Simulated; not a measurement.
# Sr3SnO (Pm-3m): a series of runs, part 2 of 2

The steps go on from the part before.

## (5) Single point, rPW86-PBE+rVV10, 26.84 Å³/atom

input.yaml reads:

```yaml
crystal:
  lattice:
    - [5.12, 0.0, 0.0]
    - [0.0, 5.12, 0.0]
    - [0.0, 0.0, 5.12]
  atoms:
    - { symbol: Sn, position: [0.0, 0.0, 0.0] }
    - { symbol: Sr, position: [0.5, 0.5, 0.0] }
    - { symbol: Sr, position: [0.5, 0.0, 0.5] }
    - { symbol: Sr, position: [0.0, 0.5, 0.5] }
    - { symbol: O, position: [0.5, 0.5, 0.5] }
hamiltonian:
  xc: { exchange: rpw86, correlation: pbe }
  pseudopotentials: { kind: paw }
  dispersion: rvv10
kpoints:
  mp_grid: { grid: [5, 5, 5] }
scf:
  occupations: { method: fermi_dirac, width: 0.05 }
output:
  forces: true
  stress: true
  eigenvalues: true
  write_density: true
  write_potential: true
  elf: true
  volumetric_format: npy
```

The run is started by

```sh
> dft run input.yaml --threads 2 --pin off --max-ram 5120MiB --backend cpu --events-out ev --progress --plain --runs-dir out
```

It took 3 s on 2 threads of Arm Neoverse V2, shared host; peak memory 0.45 GiB.

Results (log left out):

```
Free energy            : -17380.6292 eV
Pressure               : 1.3 GPa
Band gap on the k mesh : none (metal or under the smearing width)
```

Caveat: pairwise dispersion overbinds metals, which lowers pressure and volume; the PAW data sets come from PBE, with cores solved anew for the run's functional, which leaves a small shift of forces and pressure.

## (6) Single point, rPW86-PBE+rVV10, 27.38 Å³/atom (volume scaled by 1.02)

Changes to input.yaml since step 5:

```diff
@@ -2,5 +2,5 @@
   lattice:
-    - [5.12, 0.0, 0.0]
-    - [0.0, 5.12, 0.0]
-    - [0.0, 0.0, 5.12]
+    - [5.1539082729, 0.0, 0.0]
+    - [0.0, 5.1539082729, 0.0]
+    - [0.0, 0.0, 5.1539082729]
   atoms:
@@ -23,5 +23 @@
   eigenvalues: true
-  write_density: true
-  write_potential: true
-  elf: true
-  volumetric_format: npy
```

Potentials or basis: built-in PAW.

The run is started by

```sh
> dft run input.yaml --threads 2 --pin off --max-ram 5120MiB --backend cpu --events-out ev --progress --plain --runs-dir out
```

It took 2.5 s on 2 threads of Arm Neoverse V2, shared host; peak memory 0.44 GiB.

It converged, with:

- Free energy: -17380.6429 eV
- Pressure: 0.3 GPa
- Band gap on the k mesh: none (metal or under the smearing width)

Caveat: pairwise dispersion overbinds metals, which lowers pressure and volume; the PAW data sets come from PBE, with cores solved anew for the run's functional, which leaves a small shift of forces and pressure.

## (7) Single point, rPW86-PBE+rVV10, 27.92 Å³/atom (volume scaled by 1.04)

Changes to input.yaml since step 6:

```diff
@@ -2,5 +2,5 @@
   lattice:
-    - [5.1539082729, 0.0, 0.0]
-    - [0.0, 5.1539082729, 0.0]
-    - [0.0, 0.0, 5.1539082729]
+    - [5.1873761476, 0.0, 0.0]
+    - [0.0, 5.1873761476, 0.0]
+    - [0.0, 0.0, 5.1873761476]
   atoms:
@@ -23 +23,5 @@
   eigenvalues: true
+  write_density: true
+  write_potential: true
+  elf: true
+  volumetric_format: npy
```

The run is started by

```sh
> dft run input.yaml --threads 2 --pin off --max-ram 5120MiB --backend cpu --events-out ev --progress --plain --runs-dir out
```

Run time: 3 s. Hardware: 2 threads of Arm Neoverse V2, shared host; peak memory 0.45 GiB.

Results (log left out):

| Quantity | Value |
| --- | --- |
| Free energy | -17380.6407 eV |
| Pressure | -0.6 GPa |
| Band gap on the k mesh | none (metal or under the smearing width) |

Caveat: pairwise dispersion overbinds metals, which lowers pressure and volume; the PAW data sets come from PBE, with cores solved anew for the run's functional, which leaves a small shift of forces and pressure.

## (8) Single point, rPW86-PBE+rVV10, 28.45 Å³/atom (volume scaled by 1.06)

Changes to input.yaml since step 7:

```diff
@@ -2,5 +2,5 @@
   lattice:
-    - [5.1873761476, 0.0, 0.0]
-    - [0.0, 5.1873761476, 0.0]
-    - [0.0, 0.0, 5.1873761476]
+    - [5.2204176508, 0.0, 0.0]
+    - [0.0, 5.2204176508, 0.0]
+    - [0.0, 0.0, 5.2204176508]
   atoms:
@@ -23,5 +23 @@
   eigenvalues: true
-  write_density: true
-  write_potential: true
-  elf: true
-  volumetric_format: npy
```

The run is started by

```sh
> dft run input.yaml --threads 2 --pin off --max-ram 5120MiB --backend cpu --events-out ev --progress --plain --runs-dir out
```

Run time: 2.6 s. Hardware: 2 threads of Arm Neoverse V2, shared host; peak memory 0.45 GiB.

It converged, with:

```yaml
Free_energy: -17380.6245 eV
Pressure: -1.4 GPa
Band_gap_on_the_k_mesh: none (metal or under the smearing width)
```

Caveat: pairwise dispersion overbinds metals, which lowers pressure and volume; the PAW data sets come from PBE, with cores solved anew for the run's functional, which leaves a small shift of forces and pressure.

## (9) Equation of state, rPW86-PBE+rVV10

Potentials or basis: built-in PAW.

This step only gathers the single runs of the series.

What came out:

```yaml
Equilibrium_volume: 27.57 Å³/atom
Bulk_modulus: 47 GPa
Pressure_derivative_of_the_bulk_modulus: 4.3
```

Energy against volume, from the lowest point:
```
volume (Å³/atom)  energy (meV/atom)
          25.233              33.45
          25.770              19.08
          26.307               8.96
          26.844               2.74
          27.380               0.00
          27.917               0.45
          28.454               3.68
```

Caveat: the potentials were made for another functional, which shifts forces and pressure. Zero-point motion and thermal expansion aren't in these numbers.

## (10) Band structure, PBE

input.yaml reads:

```yaml
crystal:
  lattice:
    - [5.12, 0.0, 0.0]
    - [0.0, 5.12, 0.0]
    - [0.0, 0.0, 5.12]
  atoms:
    - { symbol: Sn, position: [0.0, 0.0, 0.0] }
    - { symbol: Sr, position: [0.5, 0.5, 0.0] }
    - { symbol: Sr, position: [0.5, 0.0, 0.5] }
    - { symbol: Sr, position: [0.0, 0.5, 0.5] }
    - { symbol: O, position: [0.5, 0.5, 0.5] }
hamiltonian:
  xc: pbe
  pseudopotentials: { kind: nc }
kpoints:
  mp_grid: { grid: [5, 5, 5] }
  band_path:
    path:
      - [[0.0, 0.0, 0.0], [0.0, 0.5, 0.0], [0.5, 0.5, 0.0], [0.0, 0.0, 0.0], [0.5, 0.5, 0.5], [0.0, 0.5, 0.0]]
      - [[0.5, 0.5, 0.0], [0.5, 0.5, 0.5]]
    npoints: 14
scf:
  occupations: { method: fermi_dirac, width: 0.05 }
  n_extra_bands: 12
output:
  forces: true
  stress: true
  eigenvalues: true
  fatbands: false
```

Potentials or basis: NC with PseudoDojo standard (PBE files).

The run is started by

```sh
> dft run input.yaml --threads 2 --pin off --max-ram 5120MiB --backend cpu --events-out ev --progress --plain --runs-dir out
```

Log:

```text
Warning: RAYON_NUM_THREADS=2 ignored (pool sized by the plan → 2); use --threads N
scf.n_extra_bands = 12 over 25 filled bands (N_el = 50.0): the run solves 37 bands
Engine: dft, aarch64-unknown-linux-gnu
Pseudopotentials: kind: nc
[... 61 lines left out ...]
        0.000000       1.432792       0.000000
        0.000000       0.000000       1.432792
  P = ⅓ Tr σ = 1.4328 GPa (14.328 kbar)
--- Band table (eV; the first three rows and the last of 10) ---
  k-point 0: bands = ["-26.3517", "-26.2247", "-26.2247", "-10.9002", "-10.9002", "-10.9002", "-10.8930", "-10.8930", "-8.8373", "-8.7221", "-8.7221", "-8.7221", "-8.2831", "-8.2831", "-8.2831", "-8.0725", "-8.0725", "-8.0725", "2.3282", "6.0453", "6.0453", "6.0453", "9.3950", "9.3950", "9.6440", "9.6440", "9.6440", "10.1650", "10.1650", "10.1650", "10.9827", "13.6047", "13.6047", "13.6047", "13.8464", "15.3449", "15.3449"]
  k-point 1: bands = ["-26.3410", "-26.2351", "-26.2246", "-10.9018", "-10.9018", "-10.9002", "-10.8940", "-10.8922", "-9.2894", "-8.6865", "-8.6865", "-8.4772", "-8.2959", "-8.2959", "-8.2874", "-8.0957", "-8.0957", "-7.7946", "2.5003", "5.6554", "6.0004", "6.0004", "7.9835", "9.1353", "9.1353", "9.7228", "10.3027", "10.3031", "10.9801", "10.9801", "12.2161", "13.1536", "13.8733", "13.8976", "13.8976", "15.2288", "15.3764"]
  k-point 2: bands = ["-26.3163", "-26.2591", "-26.2244", "-10.9044", "-10.9044", "-10.9001", "-10.8958", "-10.8911", "-9.6028", "-8.6124", "-8.6124", "-8.4446", "-8.3373", "-8.3373", "-8.2944", "-8.1291", "-8.1291", "-7.3937", "2.8337", "5.0942", "5.9323", "5.9323", "6.8228", "8.7625", "8.7625", "10.4844", "10.6085", "11.2721", "12.2584", "12.2584", "12.4464", "12.5375", "13.6701", "13.6701", "13.6948", "13.7776", "15.3742"]
  k-point 9: bands = ["-26.2733", "-26.2611", "-26.2611", "-10.9015", "-10.9011", "-10.9011", "-10.8907", "-10.8907", "-10.4040", "-8.6164", "-8.6063", "-8.6063", "-8.1252", "-8.1252", "-8.0985", "-8.0626", "-8.0626", "-6.7577", "3.0008", "4.7459", "4.7705", "4.7705", "8.0413", "8.3780", "8.3780", "10.7309", "10.7309", "10.8684", "12.2292", "12.2292", "12.6471", "13.1932", "14.1009", "14.1009", "14.2000", "15.5433", "15.5433"]
```

bands.tsv:

```text
# k_distance	band_0	band_1	band_2	band_3	band_4	band_5	band_6	band_7	band_8	band_9	band_10	band_11	band_12	band_13	band_14	band_15	band_16	band_17	band_18	band_19	band_20	band_21	band_22	band_23	band_24	band_25	band_26	band_27	band_28	band_29	band_30	band_31	band_32	band_33	band_34	band_35	band_36
[... 101 lines left out ...]
4.639051	-35.848833	-35.848833	-35.848833	-20.484357	-20.484357	-20.484357	-20.473959	-20.473959	-20.078392	-18.220035	-18.220035	-18.220035	-17.662336	-17.662336	-17.662336	-17.629959	-17.629959	-16.242475	-6.619878	-4.945648	-4.945648	-4.945648	-1.093767	-1.093767	-1.093767	0.854051	0.854051	0.854051	2.826690	2.826690	2.826690	3.562841	4.662522	4.662522	5.337903	5.995981	5.995981
```

Wall time 30 s (2 threads of Arm Neoverse V2, shared host); peak memory 1.2 GiB.

What came out:

| Quantity | Value |
| --- | --- |
| Free energy | -5471.8757 eV |
| Pressure | 1.4 GPa |
| Band gap on the k mesh | none (metal or under the smearing width) |

Levels at the corners of the path, in eV from the Fermi level:
```
point  band 21  band 22  band 23  band 24  band 25  band 26  band 27  band 28  band 29  band 30
    Γ    -3.54    -3.54    -0.19    -0.19     0.06     0.06     0.06     0.58     0.58     0.58
    X    -3.66    -3.66    -2.94    -0.87    -0.87     1.10     1.10     2.24     2.40     2.73
    M    -4.81    -3.80    -2.02    -2.02    -1.17     1.60     2.23     2.23     2.25     2.25
    Γ    -3.54    -3.54    -0.19    -0.19     0.06     0.06     0.06     0.58     0.58     0.58
    R    -4.95    -4.95    -1.09    -1.09    -1.09     0.85     0.85     0.85     2.83     2.83
    X    -3.66    -3.66    -2.94    -0.87    -0.87     1.10     1.10     2.24     2.40     2.73
    M    -4.81    -3.80    -2.02    -2.02    -1.17     1.60     2.23     2.23     2.25     2.25
    R    -4.95    -4.95    -1.09    -1.09    -1.09     0.85     0.85     0.85     2.83     2.83
```

Caveat: spin-orbit coupling is left out, which moves the levels of the heavy elements.
